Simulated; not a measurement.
## Ti2AlC (P6_3/mmc)

Theory: DFT PBE, scalar-relativistic, plane waves, PAW.

Settings: cutoff 420 eV, Γ-centred mesh 12×12×4 on the computed 8-atom cell, Gaussian smearing of 0.10 eV; no spin polarisation.

The structure is relaxed at this level of theory with its symmetry kept, and needn't be the ground state of this composition.

```cif
data_structure
_symmetry_space_group_name_H-M 'P6_3/mmc'
_symmetry_Int_Tables_number 194
_cell_length_a 3.0663
_cell_length_b 3.0663
_cell_length_c 13.7440
_cell_angle_alpha 90.000
_cell_angle_beta 90.000
_cell_angle_gamma 120.000
_cell_volume 111.91
loop_
_atom_site_label
_atom_site_type_symbol
_atom_site_symmetry_multiplicity
_atom_site_Wyckoff_symbol
_atom_site_fract_x
_atom_site_fract_y
_atom_site_fract_z
_atom_site_occupancy
Ti1 Ti 4 f 0.33333 0.66667 0.08325 1
Al1 Al 2 d 0.33333 0.66667 0.75000 1
C1 C 2 a 0.00000 0.00000 0.00000 1
```

```json
{
  "Space group": "P6_3/mmc (No. 194)",
  "Volume per atom": "13.99 Å³",
  "Formation energy from the elements' standard states (uncorrected)": "-0.714 eV/atom",
  "Kohn–Sham band gap": "none (metal)",
  "Density of states at the Fermi level": "2.6 states/eV per cell",
  "Orbital (Löwdin) character within 0.5 eV of the Fermi level": "Ti 3d 80 %, Al 3p 11 %",
  "Bader charge by site (e)": "Ti (4 in the cell) 1.35, Al (2 in the cell) -0.72, C (2 in the cell) -1.97"
}
```

It was relaxed from a Materials Project cell. Löwdin shares on free-atom orbitals overweight diffuse shells.

Wall times with 8 atoms in the input, where recorded: PBE cell relaxation, 3.7 min; PBE single point, 4.6 min. They ran on one thread of Intel Xeon at 2.5 GHz (Skylake/Cascade Lake). Launch command: `dft run input.yaml --threads 1 --pin off --max-ram 2560MiB --backend cpu --events-out ev --progress --plain --runs-dir out`. The times give a sense of scale, and aren't a controlled comparison. The hosts were shared, so the times are rough. The program was a development build.
